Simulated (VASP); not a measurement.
Runs of VASP 6.6.1 on TiPt. All rows change the cell; the cell of one of them follows. It takes space group Pm-3m (No. 221, cubic). Conventional cell: a = 3.190 Å, b = 3.190 Å, c = 3.190 Å, α = 90.00°, β = 90.00°, γ = 90.00°. Ti (site symmetry m-3m) is surrounded by 8 Pt at 2.76 Å. Pt (site symmetry m-3m) is surrounded by 8 Ti at 2.76 Å. 

| level | potentials or basis | cell | k mesh | gap on the mesh (eV) | pressure (GPa) |
| --- | --- | --- | --- | --- | --- |
| PBE | VASP PAW PBE potentials, release 64 (Ti_sv, Pt) | Au replaced by Pt, lengths x 1.000, strained and moved within the space group | 14 × 14 × 14 | none | -1.9 |
| PBE | VASP PAW PBE potentials, release 64 (Ti_sv, Pt) | Au replaced by Pt, lengths x 1.000, strained and moved within the space group | 6 × 6 × 6 | none | (a) |
| LDA | VASP PAW LDA potentials, release 64 (Ti_sv, Au) | functional LDA, strained and moved within the space group | 14 × 14 × 14 | none | -16.3 |
| PBE | VASP PAW PBE potentials, release 64 (Ti_sv, Au) | strained and moved within a subgroup | 12 × 12 × 12 | none | 21.4 |

Alike in all rows: task single point; no spin polarisation; cutoff (eV) 520; smearing gaussian 0.1 eV.

**Question.** Fill in the values left out.

**Answer.** (a) -2.4.

Caveats: so large a pressure means that the cell lies far from this level's equilibrium, or that cutoff or potentials fall short (some runs).

A k mesh can miss the band edges, and the runs leave out spin-orbit coupling on Pt.

A gap of «none» marks a metal or a gap under the smearing width.

The runs don't all hold the same shells in valence.

Wall times with 2 atoms in the input: LDA single point, 55 s; PBE single point (3 runs), 7.6 s to 4.5 min each. They ran on one MPI rank of Intel Xeon Platinum 8488C (Sapphire Rapids). Launch command: `mpirun -np 1 vasp_std > vasp.out`. The times give a sense of scale, and aren't a controlled comparison. The hosts were shared with other jobs.
